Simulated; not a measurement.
## Li3Hg: a faulty run and its cure

The input below was meant for crystalline Li3Hg, with PBE, plane waves and PAW.

```yaml
crystal:
  lattice:
    - [0.0, 3.2805, 3.2805]
    - [3.2805, 0.0, 3.2805]
    - [3.2805, 3.2805, 0.0]
  atoms:
    - { symbol: Li, position: [0.25, 0.25, 0.25] }
    - { symbol: Li, position: [0.75, 0.75, 0.75] }
    - { symbol: Li, position: [0.5, 0.5, 0.5] }
    - { symbol: Hg, position: [0.0, 0.0, 0.0] }
basis:
  ecutwfc: 420
kpoints:
  mp_grid: { grid: [12, 12, 12] }
hamiltonian:
  xc: pbe
scf:
  occupations: { method: gaussian, width: 0.1 }
  max_iter: 3
output:
  forces: true
  stress: true
  eigenvalues: true
```

From the log (HF is the Harris–Foulkes energy, dr2 the density residual in eV):

```text
Pseudopotential: Li, paw, valence charge 3, recommended cutoff 420 eV (normal)
Pseudopotential: Hg, paw, valence charge 20, recommended cutoff 420 eV (normal)
Crystal: 4 atoms, lattice volume = 70.607 Å³
Basis set: ecut = 420 eV, 1411 PW (Γ), exchange–correlation on 64×64×64 points (8 copies of the dense FFT grid, shifted against one another)
Bands: 19, of which v1, the nominal top of the filled ones, is band 15 counted from 1 (14 counted from 0)
Symmetry: 48 space group operations
Space group: Fm-3m (ITA 225), of the structure as read, at distance tolerance 4.1e-5 Å
k-points: 72 of 1728
Initial density: superposition of atomic densities, corrected by the library's trained network
SCF iter   1: HF=-14428.666407 eV  Δρ=1.11e-3  dr2=1.70e-3
SCF iter   2: HF=-14428.666206 eV  Δρ=6.76e-4  dr2=7.31e-4
SCF iter   3: HF=-14428.665963 eV  Δρ=1.75e-4  dr2=4.82e-5
Error: did not converge after 3 iterations: dr2 = 4.82e-5 (threshold 1.00e-7), under the density mixer `msr1`, which `scf.mixing.algorithm: auto` chose by the deck's other keys (type `scf.mixing.algorithm: msr1` to keep it); raise `scf.max_iter`, which need not help a stalled SCF …
```

Task: Why did this happen?

Result: The fault is too few SCF iterations allowed. The limit came before the density residual met its threshold. The cure is a higher or no limit.

The change to the input:

```diff
 scf:
-  max_iter: 3
```

Result of the mended run: a pressure of -0.21 GPa, no gap.

Run times: of two timed runs behind this (inputs of 4 atoms; 1 unconverged or failed), the shorter lasted 2.2 s of wall time and the longer 3.5 s, on 2 threads (processor not recorded). The program was a development build.
